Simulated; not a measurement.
## Which metal conducts best in a thin wire?

Plane-wave DFT, PBEsol, scalar-relativistic PAW potentials, cutoff 420 eV, no spin-orbit coupling; no spin polarisation. Relaxed crystals; Boltzmann transport at 300 K with one relaxation time τ for all states, on bands interpolated from the mesh shown (Fermi–Dirac smearing 0.15 eV in the self-consistent run).

| metal | k mesh | σ/τ xx, yy, zz (10²⁰ Ω⁻¹ m⁻¹ s⁻¹) | N(E_F) (states eV⁻¹ nm⁻³, both spins) |
| --- | --- | --- | --- |
| TiAl (P4/mmm) | 14×14×10 | 5.29, 5.29, 4.32 | 55.6 |
| Ti (P6_3/mmc) | 18×18×10 | 3.12, 3.12, 3.25 | 53.8 |
| Ta (Im-3m) | 20×20×20 | 16.82, 16.82, 16.82 | 71.5 |
| Ti₂AlC (P6_3/mmc) | 12×12×4 | 4.02, 4.02, 0.92 | 23.3 |
| W (Im-3m) | 20×20×20 | 12.48, 12.48, 12.48 | 28.0 |
| TaRu (P4/mmm) | 14×14×12 | 9.74, 9.74, 10.86 | 62.1 |

Task: Get the Fermi velocity and ρλ of each, along its best-conducting axis, without knowing τ.

Result: The trace of σ/τ is e²N(E_F)⟨v²⟩, which gives the root mean square velocity. With ρ = 1/((σ/τ)τ) and λ = vτ the time drops out: ρλ = v/(σ/τ).
| metal | v (10⁵ m/s) | ρλ (10⁻¹⁶ Ω m²) |
| --- | --- | --- |
| Ta (Im-3m) | 6.64 | 3.9 |
| TaRu (P4/mmm) | 5.52 | 5.1 |
| W (Im-3m) | 9.13 | 7.3 |
| TiAl (P4/mmm) | 4.09 | 7.7 |
| Ti (P6_3/mmc) | 3.32 | 10.2 |
| Ti₂AlC (P6_3/mmc) | 4.89 | 12.2 |

ρλ measures the inverse of the Fermi surface's area in k space (1/(ρλ) = e²S_F/(12π³ħ) for an isotropic metal), not the velocity: slow d electrons on a large surface can match fast s electrons. Copper's value in the literature is about 6.7×10⁻¹⁶ Ω m².

Task: How much resistivity do surfaces and grain boundaries add in a square wire 6 nm wide, with diffuse surfaces, grains as wide as the wire and a reflection coefficient of 0.3?

Result: In the common approximations to Fuchs–Sondheimer and Mayadas–Shatzkes, Δρ = ρλ [3(1 − p)/(4d) + 3R/(2D(1 − R))], with specularity p = 0, R = 0.3, and width d and grain size D both 6 nm, so Δρ = ρλ × 2.32×10⁸ m⁻¹: Ta (Im-3m) 9.2 μΩ cm, TaRu (P4/mmm) 11.8 μΩ cm, W (Im-3m) 17.0 μΩ cm, TiAl (P4/mmm) 17.9 μΩ cm, Ti (P6_3/mmc) 23.7 μΩ cm, Ti₂AlC (P6_3/mmc) 28.3 μΩ cm. The rise is smallest in Ta (Im-3m). The wire's resistivity is this plus the bulk value, which needs phonon and disorder scattering and wasn't computed, so a small ρλ is needed but not enough: a wire metal must also be stable, stay ordered and resist electromigration and oxidation. One τ for all states gives, as a rule, a lower ρλ than one λ would, by some tens of per cent where velocities vary over the Fermi surface, which flatters d metals against copper, and the values hang on the mesh; the best axis of an anisotropic metal needs oriented grains, and the mean velocity understates λ along it.

Spin-orbit coupling, left out, matters for the members with heavy elements.

Cost: about 23 core-minutes for the runs cited, on AMD EPYC 7R43 (Zen 3), Intel Xeon 6975P-C (Granite Rapids), AMD EPYC 9R45 (Zen 5) and other processors (shared hosts).